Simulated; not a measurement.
LaMg, DFT, PBE, all-electron LAPW, scalar-relativistic, run on 1 thread of AMD EPYC 7B13 (Zen 3) on a shared host.

The cell is COD entry 9008820, as deposited and not checked against the literature; nothing was relaxed. The listed cell was then made from it by scaling, straining or moving an atom.

Command: `dft run input.yaml --threads 1 --pin off --max-ram 2048MiB --backend cpu --events-out ev --progress --plain --runs-dir out`

```yaml
crystal:
  lattice:
    - [4.0427648409, 0.0, 0.0]
    - [0.0, 4.0427648409, 0.0]
    - [0.0, 0.0, 4.0427648409]
  atoms:
    - { symbol: La, position: [0.5, 0.5, 0.5] }
    - { symbol: Mg, position: [0.0, 0.0, 0.0] }
kpoints:
  mp_grid: { grid: [10, 10, 10] }
scf:
  occupations: { method: fermi_dirac, width: 0.08 }
hamiltonian:
  xc: pbe
  pseudopotentials: { kind: all_electron, lapw: { basis_error: 0.00025 } }
output:
  forces: true
  stress: true
  eigenvalues: true
```

**Question.** How large is the problem that the program sets up?

**Answer.** 56 irreducible k-points, 251 plane waves at Γ, 23 bands.

**Question.** About how long does it take, and how much memory does it use?

**Answer.** 10 s of wall time for 9 SCF iterations, with a peak of 0.37 GiB. Times on shared machines scatter by tens of per cent.

**Question.** And the same cell and mesh by PAW with the default files, asked for forces, stress, eigenvalues, efg, on the same hardware?

**Answer.** 4 s, peak memory 0.48 GiB.

**Question.** And the same cell and mesh by crystal-made all-electron datasets, asked for forces, stress, eigenvalues, efg, on the same hardware?

**Answer.** 8.5 s, peak memory 0.5 GiB.
